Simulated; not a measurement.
## NMR crystallography of GeS2: given against relaxed positions

Start: a structure deposited in the COD, taken as it stands.

```cif
data_GeS2
_symmetry_space_group_name_H-M 'Fdd2'
_symmetry_Int_Tables_number 43
_cell_length_a 11.6600
_cell_length_b 22.3400
_cell_length_c 6.8600
_cell_angle_alpha 90.000
_cell_angle_beta 90.000
_cell_angle_gamma 90.000
loop_
_atom_site_label
_atom_site_type_symbol
_atom_site_symmetry_multiplicity
_atom_site_Wyckoff_symbol
_atom_site_fract_x
_atom_site_fract_y
_atom_site_fract_z
Ge1 Ge 8 a 0.0000 0.0000 0.0000
Ge3 Ge 16 b 0.6250 0.8610 0.5000
S7 S 16 b 0.5220 0.4200 0.8170
S11 S 16 b 0.6520 0.5140 0.1830
S15 S 16 b 0.5620 0.3750 0.2780
```

One atom of each set is listed; the run and its k-mesh use a cell of 18 atoms with edges of 11.68, 6.76, 12.60 Å.

Level of theory: DFT, PBE, plane waves and PAW, scalar-relativistic, 420 eV cutoff, Γ-centred 6×6×6 k-points, Fermi–Dirac smearing 0.02 eV.

The largest force at the start is 3.2 eV/Å. Relaxing the ions at fixed cell moves them by 0.349 Å at most (atom 9, S) and 0.243 Å rms. End positions:

Ge1 (0.0000, 0.0000, 0.9940)
Ge3 (0.6230, 0.8611, 0.5126)
S7 (0.5470, 0.4246, 0.7935)
S11 (0.6629, 0.5186, 0.1576)
S15 (0.5586, 0.3718, 0.3173)

```tsv
site	moved (Å)	first shell before	first shell after	V_zz before (10²¹ V/m²)	η before
Ge1	0.041	4 S at 2.19–2.20 Å	4 S at 2.24–2.25 Å	-2.06	0.04
Ge3	0.089	4 S at 2.07–2.24 Å	4 S at 2.23–2.25 Å	-4.05	0.90
S7	0.349	2 Ge at 2.18–2.20 Å, angle 103°	2 Ge at 2.24–2.25 Å, angle 99°	-17.50	0.73
S11	0.239	2 Ge at 2.19–2.24 Å, angle 98°	2 Ge at 2.23–2.25 Å, angle 100°	-19.02	0.50
S15	0.281	2 Ge at 2.07–2.21 Å, angle 107°	2 Ge at 2.23 Å, angle 101°	-16.24	0.83
```

(1) How do the gradients change?

Results:

(1) 

| site | V_zz after | η after | change of V_zz |
| --- | --- | --- | --- |
| Ge1 | -2.23 | 0.04 | -0.17 |
| Ge3 | -1.51 | 0.24 | – |
| S7 | -18.94 | 0.41 | -1.44 |
| S11 | -20.2 | 0.42 | -1.21 |
| S15 | -19.29 | 0.36 | -3.05 |

The largest change of V_zz along a kept axis is on S15, from -16.24 to -19.29. The whole tensor moves most on S7, by 10.43 along its most changed direction. In per cent, |V_zz| changes by +8 on Ge, +6 to +19 on S (all sites that start above 0.5, bar those whose gradient vanishes or changes sign or whose main axis turns by over 40°). Where |V_zz| stays above 0.1 and the axes keep their order, η moves most on S15, from 0.83 to 0.36. On Ge3 the largest principal value lies along another axis in the second run, so the two V_zz can't be compared directly. Forces this large mark an entry whose positions are poorly determined or wrongly transcribed.

Before: The database positions are far from the calculated equilibrium, so these values describe the entry as written and may be far from the real compound's.
After: The database positions were far from equilibrium, so the relaxed structure may not be the compound's real one.

Time and hardware: of two timed runs behind this (inputs of 18 atoms), the shorter needed 58 s of wall time and the longer 3.2 min, on 4 threads of Intel Xeon Platinum 8488C (Sapphire Rapids). Launch command: `dft run input.yaml --threads 4 --pin off --max-ram 8192MiB --backend cpu --events-out ev --progress --plain --runs-dir out`. The hosts were shared with other jobs. The program was a development build.
